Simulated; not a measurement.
Crystal: Sb.

```
Sb
1.0
     3.35453    0.00000    0.00000
    -1.67727    2.90511    0.00000
     0.00000    0.00000    5.47016
Sb
2
Cartesian
  1.6773 0.9684 4.1026
  0.0000 1.9367 1.3675
```

This isn't the form of Sb at room conditions, which is rhombohedral.

```yaml
Program: an electronic-structure code
Task: relaxation of cell and atoms
Functional: BLYP
Potentials_or_basis: built-in PAW
Cutoff: "420 eV (not typed: the program's choice for these potentials)"
k_mesh: 9 × 9 × 5
Occupations: fermi-dirac, width 0.05 eV
Spin: no spin polarisation
```

At the start: volume 26.65 Å³/atom.

Task: How do energy, volume and symmetry change on relaxing?

Result: It ends after 23 steps and the volume is 33.14 Å³/atom (+24.3 %); space group P6_3/mmc (No. 194, to 0.05 Å).

The path:
```tsv
step	energy change (eV)	largest force (eV/Å)	volume (Å³)
1	0.0000	0.0000	53.31
2	-0.1348	0.0000	61.31
3	-0.1379	0.0000	60.39
4	-0.1382	0.0000	60.14
5	-0.1383	0.0000	60.10
6	-0.1415	0.0000	59.74
7	-0.1548	0.0000	59.36
8	-0.1595	0.0000	60.22
9	-0.1622	0.0000	61.12
10	-0.1879	0.0000	63.43
11	-0.2800	0.0000	62.66
12	-0.4163	0.0000	61.80
13	-0.4316	0.0000	60.77
14	-0.4514	0.0000	61.41
15	-0.4520	0.0000	61.02
16	-0.4521	0.0000	61.12
17	-0.5593	0.0000	61.12
18	-0.6095	0.0000	63.17
19	-0.6374	0.0000	65.76
20	-0.6380	0.0000	66.38
21	-0.6381	0.0000	66.25
22	-0.6381	0.0000	66.29
23	-0.6389	0.0000	66.29
```

Final structure:
```cif
data_structure
_symmetry_space_group_name_H-M 'P 1'
_symmetry_Int_Tables_number 1
_cell_length_a 4.2935
_cell_length_b 4.2935
_cell_length_c 4.1521
_cell_angle_alpha 90.000
_cell_angle_beta 90.000
_cell_angle_gamma 120.000
_cell_volume 66.29
loop_
_atom_site_label
_atom_site_type_symbol
_atom_site_fract_x
_atom_site_fract_y
_atom_site_fract_z
_atom_site_occupancy
Sb1 Sb 0.66667 0.33333 0.75000 1
Sb2 Sb 0.33333 0.66667 0.25000 1
```

Caveat: the volume moved by over 15 %; the plane-wave basis is chosen anew once the cell has moved, so the energies of steps on either side of that aren't comparable; the PAW data sets come from PBE, with cores solved anew for the run's functional, which leaves a small shift of forces and pressure.

Time and hardware: the BLYP cell relaxation behind this (2 atoms in its input) took 22 s of wall time on 2 threads of Arm Neoverse V2, with a peak memory of 0.35 GiB. The command was `dft run input.yaml --threads 2 --pin off --max-ram 5632MiB --backend cpu --events-out ev --progress --plain --runs-dir out`. The host was shared with other jobs. The program was a development build.
